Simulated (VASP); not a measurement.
The system is ScCu2.

```xyz
3
Lattice="-1.6379 1.6379 4.1629 1.6379 -1.6379 4.1629 1.6379 1.6379 -4.1629" Properties=species:S:1:pos:R:3 pbc="T T T"
Cu    0.0000    0.0000    2.7155
Cu    0.0000    0.0000    5.6103
Sc    0.0000    0.0000    0.0000
```

The cell comes from a database or a generator and needn't be the stable form of this composition.

```yaml
Program: VASP 6.6.1
Task: single point
Functional: PBEsol
Potentials_or_basis: VASP PAW PBE potentials, release 64 (Cu, Sc_sv)
Cutoff: 900 eV
k_mesh: 10 × 10 × 10
Occupations: methfessel-paxton, width 0.05 eV
Spin: no spin polarisation
```

On this cell: pressure -2.2 GPa; largest force 0.030 eV/Å; band gap on the k mesh none (metal or under the smearing width).

The same run follows on a disturbed copy (grid = ENCUT=900 k=10x10x10 ISMEAR=1 SIGMA=0.05 PREC=Accurate EDIFF=1e-08 LREAL=False ADDGRID=False LASPH=True; atoms moved at random, drawn with an rms of 0.1 Å):

```
Cu Sc
1.0
    -1.63793    1.63793    4.16291
     1.63793   -1.63793    4.16291
     1.63793    1.63793   -4.16291
Cu Sc
2 1
Cartesian
  0.1040 0.1019 2.7194
  0.0452 0.0554 5.6930
  0.0839 -0.0749 0.0252
```

**Question.** What changes?

**Answer.** The energy (extrapolated to zero smearing) moves by +27.2 meV/atom; pressure -1.4 GPa; largest force 0.852 eV/Å; band gap on the k mesh none (metal or under the smearing width).

Forces in eV/Å, atoms in the order of the input:
```
Cu  -0.161 -0.573  0.064
Cu   0.206 -0.258 -0.245
Sc  -0.045  0.831  0.181
```

Stress tensor (GPa, compression positive):
```
-1.68  0.06  0.43
 0.06 -2.26  0.37
 0.43  0.37 -0.37
```

Caveats: the PAW data sets were made with another functional, which shifts forces and pressure a little.

Cost: of two timed runs behind this (PBEsol single point; inputs of 3 atoms), the shorter needed 3.4 min of wall time and the longer 15 min, on one MPI rank of Intel Xeon 6975P-C (Granite Rapids). Launch command: `mpirun -np 1 vasp_std > vasp.out`. The hosts were shared, so the times are rough.
